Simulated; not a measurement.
Ti2Pd from LDA upwards

The starting cell is an entry of the Crystallography Open Database (1962):

```yaml
crystal:
  lattice:
    - [-1.54500, 1.54500, 5.02700]
    - [1.54500, -1.54500, 5.02700]
    - [1.54500, 1.54500, -5.02700]
  atoms:
    - { symbol: Ti, position: [0.34000, 0.34000, 0.00000] }
    - { symbol: Ti, position: [0.66000, 0.66000, 0.00000] }
    - { symbol: Pd, position: [0.00000, 0.00000, 0.00000] }
```

Atoms and cell were relaxed at zero pressure with plane-wave PAW DFT (one set of PAW datasets, made under PBE, for all functionals; 420 eV; 10×10×10 Γ-centred mesh, fermi-dirac occupations of width 0.100 eV; no spin polarisation, no spin-orbit coupling, no dispersion correction), keeping the symmetry (I4/mmm, No. 139).

Task: What cells and energies do LDA, PBEsol, PBE give?

Result: The relaxed conventional cells:

```csv
functional,a (Å),c (Å),volume (Å³/atom),formation energy (eV/atom)
LDA,3.058,9.672,15.07,-0.479
PBEsol,3.084,9.812,15.56,-0.465
PBE,3.118,10.007,16.22,-0.449
the entry,3.090,10.054,16.00,–
```

LDA gives the smallest volume and PBE the largest, 7.6 % more, the usual order, since LDA overbinds and PBE's gradient terms loosen the lattice. Against the entry's volume: LDA -5.8 %, PBEsol -2.8 %, PBE +1.4 %. No verdict is drawn from this: the entry is old or was flagged in a check, so the entry may be off as well as the functionals. The formation energies span 0.03 eV an atom, lowest under LDA.

Caveats: each relaxation keeps the start's symmetry, so a distorted cell may lie lower; computed cells are at 0 K with fixed nuclei, while the entry holds thermal expansion, often some tenths of a per cent in volume and more in soft crystals; formation energies are at zero smearing against the elements' usual phases under the same functional, gases as free molecules, uncorrected.

Run times: 4 timed runs behind this (inputs of 3 atoms) needed 32 to 42 s of wall time each, on 2 threads of Arm Neoverse N1. Launch command: `dft run input.yaml --threads 2 --pin off --max-ram 5632MiB --backend cpu --events-out ev --progress --plain --runs-dir out`. The hosts were shared with other jobs. The program was a development build.
